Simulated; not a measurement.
Crystal: Al2O3.

```xyz
10
Lattice="4.4335 -2.8699 0.0000 4.4335 2.8699 0.0000 -2.1886 0.0000 4.6579" Properties=species:S:1:pos:R:3 pbc="T T T"
Al    6.4838    0.5316    1.9514
Al    0.1946   -0.5316    2.7064
Al    5.3895   -0.5316    4.2804
Al    1.2889    0.5316    0.3775
O     1.7649   -0.6086    1.6533
O     3.8863   -2.6251    1.1645
O     6.0078   -0.6086    0.6756
O     4.9135    0.6086    3.0045
O     2.7921    2.6251    3.4934
O     0.6706    0.6086    3.9822
```

The cell comes from a database or a generator and needn't be the stable form of this composition.

Base run:

```yaml
Program: an electronic-structure code
Functional: BLYP
Potentials_or_basis: built-in PAW
Cutoff: "420 eV (not typed: the program's choice for these potentials)"
k_mesh: 6 × 6 × 6
Occupations: fermi-dirac, width 0.05 eV
Spin: no spin polarisation
```

Its results: band gap on the k mesh 4.74 eV, direct; pressure 2.6 GPa; largest force 0.070 eV/Å.

Q: The run is repeated on the same cell with these changes: functional from BLYP to PBEsol. What comes out?

A: Band gap on the k mesh 4.48 eV, direct; pressure -2.6 GPa; largest force 0.124 eV/Å.

PBEsol binds more tightly than BLYP, so the same cell stands under less pressure.

Caveats: the PAW data sets come from PBE, with cores solved anew for the run's functional, which leaves a small shift of forces and pressure.

A k mesh can miss the band edges.

Timing: of two timed runs behind this (inputs of 10 atoms), the shorter took 17 s of wall time and the longer 19 s, on 4 threads of Arm Neoverse V2. Launch command: `dft run input.yaml --threads 4 --pin off --max-ram 11264MiB --backend cpu --events-out ev --progress --plain --runs-dir out`. The hosts were shared, so the times are rough. The program was a development build.
